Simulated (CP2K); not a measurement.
FeO (Wuestite):

```
Fe O
1.0
     3.04820    0.00000    0.00000
     1.52410    2.63982    0.00000
     1.52410    0.87994    2.48884
Fe O
1 1
Cartesian
  0.0000 0.0000 0.0000
  3.0482 1.7599 1.2444
```

```yaml
Program: CP2K 2026.2
Task: single point
Functional: PBEsol
Potentials_or_basis: POTENTIAL_UZH Fe GTH-PBE-q16, O GTH-PBE-q6; TZVP-MOLOPT-PBE-GTH basis
Density_cutoff: 8163 eV
k_mesh: 11 × 11 × 11
Occupations: fermi-dirac, width 0.05 eV
Spin: collinear spin, ferromagnetic start
Starting_moments: "[3.0, 0.0] μB"
```

On this cell: pressure -7.6 GPa; largest force zero by symmetry; net moment 4.00 μB per cell; site moments Fe +3.77; O +0.23 μB.

The same run follows on a disturbed copy (atoms moved at random, drawn with an rms of 0.05 Å):

```xyz
2
Lattice="3.0482 0.0000 0.0000 1.5241 2.6398 0.0000 1.5241 0.8799 2.4888" Properties=species:S:1:pos:R:3 pbc="T T T"
Fe    0.0638    0.0179    0.0524
O     3.0965    1.7859    1.2210
```

Q: What changes?

A: The energy moves by +3.6 meV/atom; pressure -7.1 GPa; largest force 0.222 eV/Å; net moment 4.00 μB per cell; site moments Fe +3.77; O +0.23 μB.

Forces on the atoms (eV/Å):
```
Fe  -0.043  0.026 -0.216
O    0.008 -0.041  0.204
```

Stress tensor (GPa, compression positive):
```
-6.82 -0.20  0.20
-0.20 -7.05 -0.11
 0.20 -0.11 -7.34
```

The forces don't sum to zero, so they hold noise of the program's grid.

Caveats: the potentials were made for another functional, which shifts forces and pressure; the basis of atomic orbitals isn't converged, which shifts pressures, moduli and gaps; a cell with one magnetic atom can't hold antiferromagnetic order, which such compounds often take.

Of two timed runs behind this (PBEsol single point; inputs of 2 atoms), the shorter took 3.2 min of wall time and the longer 5.8 min, on one thread of Arm Neoverse V2. Launch command: `OMP_NUM_THREADS=1 cp2k.psmp -i feo_scf.inp -o feo_scf.out`. The hosts were shared with other jobs.
